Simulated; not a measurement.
Input and command of a calculation (plane waves; scalar-relativistic PAW potentials unless the input names others):

```yaml
crystal:
  lattice:
    - [5.1447711692, -5.3198983739, -0.0112633929]
    - [5.1447711692, 5.3198983739, -0.0112633929]
    - [-2.7393709642, 0.0, 9.9438240156]
  atoms:
    - { symbol: Cs, position: [0.6585466062, 0.7549263065, 0.9784870184] }
    - { symbol: Cs, position: [0.2450736935, 0.3414533938, 0.5215129816] }
    - { symbol: Cs, position: [0.3414533938, 0.2450736935, 0.0215129816] }
    - { symbol: Cs, position: [0.7549263065, 0.6585466062, 0.4784870184] }
    - { symbol: Cs, position: [0.843699026, 0.156300974, 0.75] }
    - { symbol: Cs, position: [0.156300974, 0.843699026, 0.25] }
    - { symbol: Bi, position: [0.3055829899, 0.8822531359, 0.6617543039] }
    - { symbol: Bi, position: [0.1177468641, 0.6944170101, 0.8382456961] }
    - { symbol: Bi, position: [0.6944170101, 0.1177468641, 0.3382456961] }
    - { symbol: Bi, position: [0.8822531359, 0.3055829899, 0.1617543039] }
basis:
  ecutwfc: 420
  ecutrho_ratio: 2
kpoints:
  mp_grid: { grid: [6, 6, 4] }
hamiltonian:
  xc: pbe
scf:
  occupations: { method: gaussian, width: 0.1 }
  max_iter: 100
output:
  forces: true
  eigenvalues: true
  stress: true
```

```bash
dft run input.yaml --threads 1 --pin off --max-ram 2560MiB --backend cpu --events-out ev --progress --plain --runs-dir out
```

Abridged log:
```
Warning: basis.ecutrho_ratio = 2 (ecutrho = 840 eV) is below the records' recommended 1680 eV
Basis set: ecut = 420 eV, 10657 PW (Γ), exchange–correlation on 96×96×120 points (8 copies of the dense FFT grid, shifted against one another)
Bands: 69, of which v1, the nominal top of the filled ones, is band 57 counted from 1 (56 counted from 0)
Symmetry: 4 space group operations
k-points: 47 of 144
SCF iter   1: F=—  HF=-83614.431232 eV  |F-HF|=—  |Δ(HF+E_count)|=         —  Δρ=1.32e-3  dr2=2.54e-2  ethr=1.77e-3  ⟨swp⟩=11.3  Hψ=16899  notcnv=0
SCF iter   2: F=—  HF=-83614.435264 eV  |F-HF|=—  |Δ(HF+E_count)|=   4.03e-3  Δρ=9.27e-4  dr2=9.32e-3  ethr=2.23e-5  ⟨swp⟩=2.8  Hψ=6559  notcnv=0
SCF iter   3: F=—  HF=-83614.433231 eV  |F-HF|=—  |Δ(HF+E_count)|=   2.03e-3  Δρ=3.41e-4  dr2=1.27e-3  ethr=8.17e-6  ⟨swp⟩=2.0  Hψ=5405  notcnv=0
SCF iter   4: F=—  HF=-83614.433172 eV  |F-HF|=—  |Δ(HF+E_count)|=   5.89e-5  Δρ=1.30e-4  dr2=1.53e-4  ethr=1.11e-6  ⟨swp⟩=2.0  Hψ=5400  notcnv=0
SCF iter   5: F=—  HF=-83614.433205 eV  |F-HF|=—  |Δ(HF+E_count)|=   3.22e-5  Δρ=5.47e-5  dr2=4.22e-5  ethr=1.34e-7  ⟨swp⟩=2.0  Hψ=5512  notcnv=0
SCF iter   6: F=—  HF=-83614.433098 eV  |F-HF|=—  |Δ(HF+E_count)|=   1.07e-4  Δρ=2.07e-5  dr2=7.89e-6  ethr=3.70e-8  ⟨swp⟩=2.0  Hψ=5407  notcnv=0
SCF iter   7: F=—  HF=-83614.433098 eV  |F-HF|=—  |Δ(HF+E_count)|=   3.57e-7  Δρ=6.24e-6  dr2=6.02e-7  ethr=6.92e-9  ⟨swp⟩=2.6  Hψ=5845  notcnv=0
SCF iter   8: F=-83614.433098 eV  HF=-83614.433098 eV  |F-HF|=5.89e-9  |Δ(HF+E_count)|=   6.04e-8  Δρ=1.86e-6  dr2=3.67e-8  ethr=8.77e-11  ⟨swp⟩=11.9  Hψ=21110  notcnv=0
SCF 1 converged in 8 iterations: F = -83614.433098 eV  dr2 = 3.67e-8
SCF converged after 8 iterations
Free energy (F): -83614.433098 eV
Harris-Foulkes:  -83614.433098 eV  (|F-HF|=5.89e-9)
Internal energy: -83614.348186 eV  (E = F + TS)
E sigma→0 (E₀):  -83614.390642 eV
Entropy (-TS):   -0.084912 eV (-8.491 meV/atom)
Fermi energy:    5.448286 eV
--- Forces (eV/Å), atoms counted from 1 ---
  atom   1  Cs     0.00382945    -0.00330206     0.00421265
  atom   2  Cs    -0.00382945    -0.00330206    -0.00421265
  atom   3  Cs    -0.00382945     0.00330206    -0.00421265
  atom   4  Cs     0.00382945     0.00330206     0.00421265
  atom   5  Cs     0.00000000     0.00049143     0.00000000
  atom   6  Cs     0.00000000    -0.00049143     0.00000000
  atom   7  Bi     0.00358783     0.00376764    -0.00168711
  atom   8  Bi    -0.00358783     0.00376764     0.00168711
  atom   9  Bi    -0.00358783    -0.00376764     0.00168711
  atom  10  Bi     0.00358783    -0.00376764    -0.00168711
--- Stress (GPa, compression-positive) ---
        0.008078       0.000000       0.001091
        0.000000       0.026597       0.000000
        0.001091       0.000000       0.015513
  P = ⅓ Tr σ = 0.0167 GPa (0.167 kbar)
settings of this run that can trade accuracy for cost: basis.ecutrho_ratio < 4. Do not mix this run's numbers with those of runs without the same settings; the input reference describes each key
```

One setting here is unusual or wrong in general: a density cutoff too low for products of the waves, which reach up to 4 times the waves' cutoff (basis.ecutrho_ratio: not typed → 2). For this cell it did little harm to the result: the run converged in 8 SCF iterations with an energy at zero smearing 0.47 meV/atom below the reference's, pressure 0.02 GPa, largest force 0.007 eV/Å, no gap on the mesh. A reference run on usual settings, whose relaxation ended at this geometry, converged, and the end of its own relaxation has pressure 0.01 GPa, largest force 0.006 eV/Å, no gap on the mesh.

Time: 120 s on 1 thread of Intel(R) Xeon(R) Platinum 8488C (Sapphire Rapids) (shared host), peak memory 1.5 GiB.